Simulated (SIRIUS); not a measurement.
# NbC (Niobocarbide) (Fm-3m) in SIRIUS: notebook

One crystal, NbC (Niobocarbide), is run at these levels: PBE; tasks: band structure.

All numbers are computed with SIRIUS 7.12.0; they aren't measurements. Logs are shortened: lines on timing, memory, paths and dates and some standing lists are left out, and cuts for length are marked. The log counts tension as positive stress, the text compression.

### Step 1. The crystal as given

Symmetry: Fm-3m, No. 225, cubic system. Conventional cell: a = 4.469 Å, b = 4.469 Å, c = 4.469 Å, α = 90.00°, β = 90.00°, γ = 90.00°. Nb (site symmetry m-3m) is surrounded by 6 C at 2.23 Å. C (site symmetry m-3m) has 6 Nb at 2.23 Å as nearest neighbours.

### Step 2. Band structure, PBE

File sirius.json:

```json
{
  "control": {
    "processing_unit": "cpu",
    "std_evp_solver_name": "lapack",
    "gen_evp_solver_name": "lapack",
    "verbosity": 2,
    "print_forces": true,
    "ortho_rf": true,
    "use_second_variation": true,
    "rmt_max": 3.0,
    "num_bands_to_print": 18,
    "save_wf": true
  },
  "parameters": {
    "electronic_structure_method": "full_potential_lapwlo",
    "xc_functionals": ["XC_GGA_X_PBE", "XC_GGA_C_PBE"],
    "core_relativity": "none",
    "valence_relativity": "none",
    "num_fv_states": 18,
    "smearing": "fermi_dirac",
    "smearing_width": 0.0018374661,
    "pw_cutoff": 22,
    "gk_cutoff": 4.25,
    "lmax_apw": 12,
    "lmax_rho": 8,
    "lmax_pot": 8,
    "num_mag_dims": 0,
    "auto_rmt": 0,
    "ngridk": [10, 10, 10],
    "shiftk": [0, 0, 0],
    "num_dft_iter": 80,
    "energy_tol": 1e-07,
    "density_tol": 1e-05,
    "use_symmetry": true
  },
  "settings": {"tol_ne": 1e-10},
  "iterative_solver": {"type": "exact"},
  "mixer": {"type": "anderson", "beta": 0.5, "max_history": 8},
  "unit_cell": {
    "lattice_vectors": [[0.0, 4.2226875118, 4.2226875118], [4.2226875118, 0.0, 4.2226875118], [4.2226875118, 4.2226875118, 0.0]],
    "atom_types": ["C", "Nb"],
    "atom_files": {"C": "C.json", "Nb": "Nb.json"},
    "atoms": {"C": [[0.5, 0.5, 0.5]], "Nb": [[0.0, 0.0, 0.0]]}
  }
}
```

File C.json:

```json
{
  "name": "carbon",
  "symbol": "C",
  "number": 6,
  "mass": 12.0107,
  "rmin": 1e-06,
  "rmt": 1.6,
  "nrmt": 800,
  "rinf": 14.98,
  "core": "1s",
  "valence": [
    {"basis": [{"enu": 0.26, "dme": 0, "n": 0, "auto": 0}, {"enu": 0.26, "dme": 1, "n": 0, "auto": 0}]},
    {"l": 0, "n": 1, "basis": [{"enu": 0.259, "dme": 0, "n": 0, "auto": 0}]},
    {"l": 1, "n": 2, "basis": [{"enu": 0.36, "dme": 0, "n": 0, "auto": 0}]},
    {"l": 2, "n": 3, "basis": [{"enu": 0.36, "dme": 0, "n": 0, "auto": 0}]},
    {"l": 3, "n": 4, "basis": [{"enu": 0.36, "dme": 0, "n": 0, "auto": 0}]}
  ],
  "lo": [
    {"l": 0, "basis": [{"enu": 0.259, "dme": 0, "n": 0, "auto": 0}, {"enu": 0.259, "dme": 1, "n": 0, "auto": 0}]},
    {"l": 0, "basis": [{"enu": 0.259, "dme": 1, "n": 0, "auto": 0}, {"enu": 0.259, "dme": 2, "n": 0, "auto": 0}]},
    {
      "l": 0,
      "basis": [{"enu": 0.259, "dme": 0, "n": 0, "auto": 0}, {"enu": 4.9465, "dme": 0, "n": 0, "auto": 0}]
    },
    {"l": 1, "basis": [{"enu": 0.36, "dme": 0, "n": 0, "auto": 0}, {"enu": 0.36, "dme": 1, "n": 0, "auto": 0}]},
    {"l": 1, "basis": [{"enu": 0.36, "dme": 1, "n": 0, "auto": 0}, {"enu": 0.36, "dme": 2, "n": 0, "auto": 0}]},
    {"l": 1, "basis": [{"enu": 0.36, "dme": 0, "n": 0, "auto": 0}, {"enu": 5.7506, "dme": 0, "n": 0, "auto": 0}]},
    {"l": 2, "basis": [{"enu": 0.36, "dme": 0, "n": 0, "auto": 0}, {"enu": 0.36, "dme": 1, "n": 0, "auto": 0}]},
    {"l": 2, "basis": [{"enu": 0.36, "dme": 1, "n": 0, "auto": 0}, {"enu": 0.36, "dme": 2, "n": 0, "auto": 0}]},
    {"l": 2, "basis": [{"enu": 0.36, "dme": 0, "n": 0, "auto": 0}, {"enu": 6.4538, "dme": 0, "n": 0, "auto": 0}]},
    {"l": 3, "basis": [{"enu": 0.36, "dme": 0, "n": 0, "auto": 0}, {"enu": 0.36, "dme": 1, "n": 0, "auto": 0}]}
  ],
  "free_atom": [... radial grid and density of the free atom, the start of the SCF ...]
}
```

File Nb.json:

```json
{
  "name": "niobium",
  "symbol": "Nb",
  "number": 41,
  "mass": 92.90638,
  "rmin": 1e-06,
  "rmt": 2.54,
  "nrmt": 800,
  "rinf": 17.91,
  "core": "1s2s2p3s3p3d",
  "valence": [
    {"basis": [{"enu": 0.26, "dme": 0, "n": 0, "auto": 0}, {"enu": 0.26, "dme": 1, "n": 0, "auto": 0}]},
    {"l": 0, "n": 1, "basis": [{"enu": 0.36, "dme": 0, "n": 0, "auto": 0}]},
    {"l": 1, "n": 2, "basis": [{"enu": 0.36, "dme": 0, "n": 0, "auto": 0}]},
    {"l": 2, "n": 3, "basis": [{"enu": 0.36, "dme": 0, "n": 0, "auto": 0}]},
    {"l": 3, "n": 4, "basis": [{"enu": 0.36, "dme": 0, "n": 0, "auto": 0}]}
  ],
  "lo": [
    {"l": 0, "basis": [{"enu": 0.36, "dme": 0, "n": 0, "auto": 0}, {"enu": 0.36, "dme": 1, "n": 0, "auto": 0}]},
    {
      "l": 0,
      "basis": [{"enu": -1.6646, "dme": 0, "n": 4, "auto": 1}, {"enu": -1.6646, "dme": 1, "n": 4, "auto": 1}]
    },
    {
      "l": 0,
      "basis": [{"enu": -1.6646, "dme": 1, "n": 4, "auto": 1}, {"enu": 0.36, "dme": 0, "n": 0, "auto": 0}]
    },
    {"l": 0, "basis": [{"enu": 0.36, "dme": 0, "n": 0, "auto": 0}, {"enu": 2.84, "dme": 0, "n": 0, "auto": 0}]},
    {"l": 1, "basis": [{"enu": 0.36, "dme": 0, "n": 0, "auto": 0}, {"enu": 0.36, "dme": 1, "n": 0, "auto": 0}]},
    {
      "l": 1,
      "basis": [{"enu": -0.7922, "dme": 0, "n": 4, "auto": 1}, {"enu": -0.7922, "dme": 1, "n": 4, "auto": 1}]
    },
    {
      "l": 1,
      "basis": [{"enu": -0.7922, "dme": 1, "n": 4, "auto": 1}, {"enu": 0.36, "dme": 0, "n": 0, "auto": 0}]
    },
    {"l": 1, "basis": [{"enu": 0.36, "dme": 0, "n": 0, "auto": 0}, {"enu": 3.212, "dme": 0, "n": 0, "auto": 0}]},
    {"l": 2, "basis": [{"enu": 0.36, "dme": 0, "n": 0, "auto": 0}, {"enu": 0.36, "dme": 1, "n": 0, "auto": 0}]},
    {"l": 2, "basis": [{"enu": 0.36, "dme": 1, "n": 0, "auto": 0}, {"enu": 0.36, "dme": 2, "n": 0, "auto": 0}]},
    {"l": 2, "basis": [{"enu": 0.36, "dme": 0, "n": 0, "auto": 0}, {"enu": 2.778, "dme": 0, "n": 0, "auto": 0}]},
    {"l": 3, "basis": [{"enu": 0.36, "dme": 0, "n": 0, "auto": 0}, {"enu": 0.36, "dme": 1, "n": 0, "auto": 0}]},
    {"l": 3, "basis": [{"enu": 0.36, "dme": 0, "n": 0, "auto": 0}, {"enu": 3.057, "dme": 0, "n": 0, "auto": 0}]}
  ],
  "free_atom": [... radial grid and density of the free atom, the start of the SCF ...]
}
```

File sirius_start.json:

```json
{
  "control": {
    "processing_unit": "cpu",
    "std_evp_solver_name": "lapack",
    "gen_evp_solver_name": "lapack",
    "verbosity": 1,
    "print_forces": false,
    "ortho_rf": true,
    "use_second_variation": true,
    "rmt_max": 3.0,
    "num_bands_to_print": 18,
    "save_wf": false
  },
  "parameters": {
    "electronic_structure_method": "full_potential_lapwlo",
    "xc_functionals": ["XC_LDA_X", "XC_LDA_C_PW"],
    "core_relativity": "none",
    "valence_relativity": "none",
    "num_fv_states": 18,
    "smearing": "fermi_dirac",
    "smearing_width": 0.0055123983,
    "pw_cutoff": 22,
    "gk_cutoff": 3.4,
    "lmax_apw": 12,
    "lmax_rho": 8,
    "lmax_pot": 8,
    "num_mag_dims": 0,
    "auto_rmt": 0,
    "ngridk": [4, 4, 4],
    "shiftk": [0, 0, 0],
    "num_dft_iter": 30,
    "energy_tol": 0.01,
    "density_tol": 0.05,
    "use_symmetry": true
  },
  "settings": {"tol_ne": 1e-10},
  "iterative_solver": {"type": "exact"},
  "mixer": {"type": "anderson", "beta": 0.5, "max_history": 8},
  "unit_cell": {
    "lattice_vectors": [[0.0, 4.2226875118, 4.2226875118], [4.2226875118, 0.0, 4.2226875118], [4.2226875118, 4.2226875118, 0.0]],
    "atom_types": ["C", "Nb"],
    "atom_files": {"C": "C.json", "Nb": "Nb.json"},
    "atoms": {"C": [[0.5, 0.5, 0.5]], "Nb": [[0.0, 0.0, 0.0]]}
  }
}
```

File sirius_bands.json:

```json
{
  "control": {
    "processing_unit": "cpu",
    "std_evp_solver_name": "lapack",
    "gen_evp_solver_name": "lapack",
    "verbosity": 2,
    "print_forces": true,
    "ortho_rf": true,
    "use_second_variation": true,
    "rmt_max": 3.0,
    "num_bands_to_print": 18,
    "save_wf": true
  },
  "parameters": {
    "electronic_structure_method": "full_potential_lapwlo",
    "xc_functionals": ["XC_GGA_X_PBE", "XC_GGA_C_PBE"],
    "core_relativity": "none",
    "valence_relativity": "none",
    "num_fv_states": 18,
    "smearing": "fermi_dirac",
    "smearing_width": 0.0018374661,
    "pw_cutoff": 22,
    "gk_cutoff": 4.25,
    "lmax_apw": 12,
    "lmax_rho": 8,
    "lmax_pot": 8,
    "num_mag_dims": 0,
    "auto_rmt": 0,
    "ngridk": [10, 10, 10],
    "shiftk": [0, 0, 0],
    "num_dft_iter": 80,
    "energy_tol": 1e-07,
    "density_tol": 1e-05,
    "use_symmetry": true
  },
  "settings": {"tol_ne": 1e-10},
  "iterative_solver": {"type": "exact"},
  "mixer": {"type": "anderson", "beta": 0.5, "max_history": 8},
  "unit_cell": {
    "lattice_vectors": [[0.0, 4.2226875118, 4.2226875118], [4.2226875118, 0.0, 4.2226875118], [4.2226875118, 4.2226875118, 0.0]],
    "atom_types": ["C", "Nb"],
    "atom_files": {"C": "C.json", "Nb": "Nb.json"},
    "atoms": {"C": [[0.5, 0.5, 0.5]], "Nb": [[0.0, 0.0, 0.0]]}
  },
  "kpoints_rel": {
    "G": [0.0, 0.0, 0.0],
    "K": [0.375, 0.375, 0.75],
    "L": [0.5, 0.5, 0.5],
    "U": [0.625, 0.25, 0.625],
    "W": [0.5, 0.25, 0.75],
    "X": [0.5, 0.0, 0.5]
  },
  "kpoints_path": ["G", "X", "W", "K", "G", "L", "U", "W", "L", "K"]
}
```

Potentials or basis: all-electron FP-LAPW (no relativity for the valence, core without relativity), apw+lo standard.

The run is started by

```bash
$ OMP_NUM_THREADS=1 sirius.scf --input=sirius_start.json --output=start.json
$ OMP_NUM_THREADS=1 sirius.scf --input=sirius.json --output=output.json --task=1
$ OMP_NUM_THREADS=1 sirius.scf --input=sirius_bands.json --output=bands_out.json --task=2
```

Standard output:

```text
[info] SIRIUS version : 7.12.0
[info] number of MPI ranks           : 1
[info] MPI grid                      : 1 1
[info] maximum number of OMP threads : 1
[fft] FFT context for density and potential
[fft] =====================================
[fft]   plane wave cutoff                     : 22
[fft]   grid size                             : 45 45 45   total : 91125
[fft]   grid limits                           : -22 22   -22 22   -22 22
[fft]   number of G-vectors within the cutoff : 26933
[fft]   number of G-shells                    : 739
[fft] FFT context for coarse grid
[fft] =====================================
[fft]   plane wave cutoff                     : 8.5
[fft]   grid size                             : 20 20 20   total : 8000
[fft]   grid limits                           : -9 10   -9 10   -9 10
[fft]   number of G-vectors within the cutoff : 1471
[fft]   number of G-shells                    : 60
[unit cell] lattice vectors
[unit cell]   a1 :       0.0000000000      4.2226875118      4.2226875118
[unit cell]   a2 :       4.2226875118      0.0000000000      4.2226875118
[unit cell]   a3 :       4.2226875118      4.2226875118      0.0000000000
[unit cell] reciprocal lattice vectors
[unit cell]   b1 :      -0.7439794313      0.7439794313      0.7439794313
[unit cell]   b2 :       0.7439794313     -0.7439794313      0.7439794313
[unit cell]   b3 :       0.7439794313      0.7439794313     -0.7439794313
[unit cell] unit cell volume :       150.59024063 [a.u.^3]
[unit cell] 1/sqrt(omega)    :         0.08148949
[unit cell] MT volume        :        85.79925785 (56.98%)
[unit cell] IT volume        :        64.79098278 (43.02%)
[unit cell] number of atom types : 2
[unit cell] type id : 0 symbol :  C mt_radius :   1.600000 num_atoms : 1
[unit cell] type id : 1 symbol : Nb mt_radius :   2.540000 num_atoms : 1
[unit cell] total number of atoms : 2
[unit cell] number of symmetry classes : 2
[unit cell] atom id  type id  class id             position                      vector_field
[unit cell] ------------------------------------------------------------------------------------------
[unit cell]      0        0        0      0.50000   0.50000   0.50000      0.00000   0.00000   0.00000
[unit cell]      1        1        1      0.00000   0.00000   0.00000      0.00000   0.00000   0.00000
[unit cell] atom id         position (Cartesian, a.u.)
[... 378 lines left out ...]
[generate_core_charge_density]   n,l,k : 3 2 3  energy :          -6.75365829
[... 23 lines left out ...]
[find] valence_eval_sum               :      -4.38078271
[find] core_eval_sum                  :   -2228.67737616
[find] kinetic energy                 :    3791.55572527
[find] enuc                           :   -4530.16689929
[find] <rho|V^{XC}>                   :    -159.27896614
[find] <rho|E^{XC}>                   :    -122.23460355
[find] <mag|B^{XC}>                   :       0.00000000
[find] <rho|V^{H}>                    :   -5865.33491796
[find] smearing (-TS)                 :      -0.00014243
[find] SCF correction                 :      -0.00003186
[find] Total energy                   :   -3793.51326841 (Ha),   -7587.02653681 (Ry)
[find] Free energy (E-TS)             :   -3793.51341084 (Ha),   -7587.02682168 (Ry)
[find] band gap (eV)                  :       0.00000000
[find] Efermi                         :       0.47697221
[find] iteration : 7, RMS (target) : 2.5554e-06 (1.0000e-05) , energy difference (target) : 3.0053e-08 (1.0000e-07)
[find] converged after 8 SCF iterations!
Warning in function "check_num_electrons" at src/density/density.cpp:1179
wrong number of electrons
  obtained value : 47
  target value : 47
  difference : 2.46243e-05
  total core leakage : 2.27129e-05
    atom class : 0, core leakage : 2.14078e-05
    atom class : 1, core leakage : 1.30513e-06
[find] Charges and magnetic moments
[find] --------------------------------------------------------------------------------
[find] atom      charge    core leakage
[find] --------------------------------------------------------------------------------
[find]    0    4.730295    2.140778e-05
[find]    1   39.332008    1.305132e-06
[find] total core leakage    : 2.27129126e-05
[find] interstitial charge   : 2.937672
[find] total charge          : 46.999975
[find] Energy
[find] --------------------------------------------------------------------------------
[find] valence_eval_sum               :      -4.38078271
[find] core_eval_sum                  :   -2228.67737616
[find] kinetic energy                 :    3791.55572527
[find] enuc                           :   -4530.16689929
[find] <rho|V^{XC}>                   :    -159.27896614
[find] <rho|E^{XC}>                   :    -122.23460355
[find] <mag|B^{XC}>                   :       0.00000000
[find] <rho|V^{H}>                    :   -5865.33491796
[find] smearing (-TS)                 :      -0.00014243
[find] SCF correction                 :      -0.00003186
[find] Total energy                   :   -3793.51326841 (Ha),   -7587.02653681 (Ry)
[find] Free energy (E-TS)             :   -3793.51341084 (Ha),   -7587.02682168 (Ry)
[find] band gap (eV)                  :       0.00000000
[find] Efermi                         :       0.47697221
[ground_state]
[ground_state] ==== total Forces in Ha/bohr =====
[ground_state] atom:    0, force:       0.0000000      0.0000000      0.0000000
[ground_state] atom:    1, force:       0.0000000      0.0000000      0.0000000
[ground_state] ==== contribution from density =====
[ground_state] atom:    0, force:       0.0000000      0.0000000      0.0000000
[ground_state] atom:    1, force:       0.0000000      0.0000000      0.0000000
[ground_state] ==== contribution from Hartree potential =====
[ground_state] atom:    0, force:       0.0000000      0.0000000      0.0000000
[ground_state] atom:    1, force:       0.0000000      0.0000000      0.0000000
[ground_state] ==== contribution from IBS =====
[ground_state] atom:    0, force:       0.0000000      0.0000000      0.0000000
[ground_state] atom:    1, force:       0.0000000      0.0000000      0.0000000
```

It took 65 s on 1 thread of Arm Neoverse V2, shared host; peak memory 0.5 GiB.

Results:

* Free energy: -103226.7587 eV
* Band gap along the path: none (metal or under the smearing width)
* All electrons inside the program's atomic spheres: Nb 39.33; C 4.73 (radii C 1.6, Nb 2.54 bohr)

Levels at the corners of the path, in eV from the Fermi level:
| point | band 5 | band 6 | band 7 | band 8 | band 9 | band 10 | band 11 | band 12 |
| --- | --- | --- | --- | --- | --- | --- | --- | --- |
| Γ | -12.99 | -1.32 | -1.32 | -1.32 | -0.11 | -0.11 | -0.11 | 0.29 |
| X | -11.97 | -4.13 | -3.56 | -1.13 | -1.13 | 1.89 | 3.11 | 3.11 |
| W | -11.17 | -4.47 | -4.19 | -4.19 | 1.57 | 1.57 | 3.12 | 5.29 |
| K | -11.25 | -4.96 | -3.98 | -3.41 | -0.19 | 2.39 | 3.36 | 5.54 |
| Γ | -12.99 | -1.32 | -1.32 | -1.32 | -0.11 | -0.11 | -0.11 | 0.29 |
| L | -9.56 | -7.23 | -5.07 | -5.07 | 2.05 | 2.05 | 3.63 | 6.03 |
| U | -11.25 | -4.96 | -3.98 | -3.41 | -0.19 | 2.39 | 3.36 | 5.54 |
| W | -11.17 | -4.47 | -4.19 | -4.19 | 1.57 | 1.57 | 3.12 | 5.29 |
| L | -9.56 | -7.23 | -5.07 | -5.07 | 2.05 | 2.05 | 3.63 | 6.03 |
| K | -11.25 | -4.96 | -3.98 | -3.41 | -0.19 | 2.39 | 3.36 | 5.54 |

Caveat: relativity is left out for the valence states, which matters for the heavier elements; relativity is left out for the core states.

[end of part 1 of 2]
